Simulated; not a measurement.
BaBr2: 135Ba NMR of the central transition

Cell: an entry of the Crystallography Open Database (COD) whose atoms were relaxed with PBE, the cell held.

Space group Pnma (No. 62); a = 8.2760, b = 4.9560, c = 9.9190 Å.

| site | Wyckoff | site symmetry | x | y | z |
| --- | --- | --- | --- | --- | --- |
| Ba | 4c | .m. | 0.2465 | 0.2500 | 0.1155 |
| Br5 | 4c | .m. | 0.0254 | 0.2500 | 0.8322 |
| Br9 | 4c | .m. | 0.1422 | 0.2500 | 0.4278 |

One atom of each set is listed.

Method: Kohn–Sham DFT, PBE, plane waves and PAW, scalar-relativistic, 420 eV cutoff, Γ-centred 4×6×3 k-points, Fermi–Dirac smearing 0.02 eV.

135Ba has I = 3/2 and Q = 153.0 mb (Pyykkö 2018); at 9.4 T its Larmor frequency is ν₀ = 40.0 MHz (from the bare nuclear moment; shielding lowers the observed one by a per cent or two). Only the quadrupole interaction is simulated: positions count from each site's isotropic chemical shift, and shift anisotropy, dipolar and J coupling are left out.

(1) Simulate the second-order pattern (static powder, Gaussian broadening 60 kHz) of site Ba (9 Br at 3.22–3.79 Å).

Results:

(1) The calculation gives C_Q = -15.9 MHz and η = 0.68, so ν_Q = 7.97 MHz and the centre of gravity lies at -4572 ppm (-183 kHz).

(offset (kHz), height): (-975.0, 0), (-936.3, 1), (-897.6, 13), (-858.9, 30), (-820.2, 36), (-781.5, 37), (-742.8, 38), (-704.1, 39), (-665.4, 41), (-626.6, 42), (-587.9, 44), (-549.2, 45), (-510.5, 47), (-471.8, 49), (-433.1, 52), (-394.4, 55), (-355.7, 58), (-317.0, 63), (-278.3, 68), (-239.6, 77), (-200.8, 92), (-162.1, 100), (-123.4, 90), (-84.7, 82), (-46.0, 79), (-7.3, 79), (31.4, 79), (70.1, 78), (108.8, 89), (147.5, 98), (186.3, 69), (225.0, 46), (263.7, 40), (302.4, 37), (341.1, 35), (379.8, 33), (418.5, 27), (457.2, 11), (495.9, 1), (534.6, 0)

With ν_Q/ν₀ up to 0.20, terms beyond second order are no longer negligible.

Without spin–orbit coupling (the program notes it for Ba) the gradients can shift by some per cent, and by up to a factor of two, as the program warns.

Time and hardware: the run behind this (12 atoms in its input) needed 1.9 min on one thread of Arm Neoverse V1. The command was `dft run input.yaml --threads 1 --pin off --max-ram 2560MiB --backend cpu --events-out ev --progress --plain --runs-dir out`. The host was shared, so the time is rough. The program was a development build.
